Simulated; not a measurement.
Runs of the program on YN. It takes space group Fm-3m (No. 225, cubic). The conventional cell has a = 4.877 Å, b = 4.877 Å, c = 4.877 Å, α = 90.00°, β = 90.00°, γ = 90.00°. Y (site symmetry m-3m) has 6 N at 2.44 Å as nearest neighbours. N (site symmetry m-3m) has 6 Y at 2.44 Å as nearest neighbours.

```tsv
task	level	potentials or basis	k mesh	cutoff (eV)	basis error allowed	gap on the mesh (eV)	pressure (GPa)	V0 of scaled cells (Å³/atom)	B0 (GPa)
band structure	r2SCAN	all-electron LAPW, scalar-relativistic	9 × 9 × 9	246	0.001 eV/atom	0.62	2.0	-	-
equation of state	LDA	all-electron LAPW, scalar-relativistic	9 × 9 × 9	-	0.001 eV/atom	-	-	14.00	182
equation of state	PBEsol	all-electron LAPW, scalar-relativistic	9 × 9 × 9	-	0.001 eV/atom	-	-	14.32	(a)
single point	HSE06	all-electron PAW datasets made for the crystal	6 × 6 × 6	310	-	1.07	0.6	-	-
single point	PBE	all-electron PAW datasets made for the crystal	6 × 6 × 6	280	-	0.17	3.1	-	-
single point	PBE0	all-electron PAW datasets made for the crystal	6 × 6 × 6	310	-	1.73	0.7	-	-
equation of state	r2SCAN	all-electron LAPW, scalar-relativistic	9 × 9 × 9	-	0.001 eV/atom	-	-	14.67	169
band structure	PBEsol	all-electron LAPW, scalar-relativistic	9 × 9 × 9	246	0.001 eV/atom	(b)	-2.1	-	-
```

Alike in all rows: no spin polarisation; cell as given; smearing fermi-dirac 0.05 eV.

Problem. Estimate the missing entries.

Solution. (a) 171; (b) 0.16.

A k mesh can miss the band edges, and the runs leave out spin-orbit coupling on Y.

The runs don't all hold the same shells in valence.

Timing: 8 timed runs behind this (inputs of 2 atoms) took 2.8 s to 1.9 min of wall time each (median 53 s), on one thread of AMD EPYC 7R43 (Zen 3) or Arm Neoverse V1. Among them: PBE single point, 2.8 s; PBEsol band structure, 11 s; LDA equation of state, 52 s; PBEsol equation of state, 54 s; HSE06 single point, 1.8 min; PBE0 single point, 1.9 min. This isn't a like-for-like benchmark. The hosts were shared with other jobs. The program was a development build.
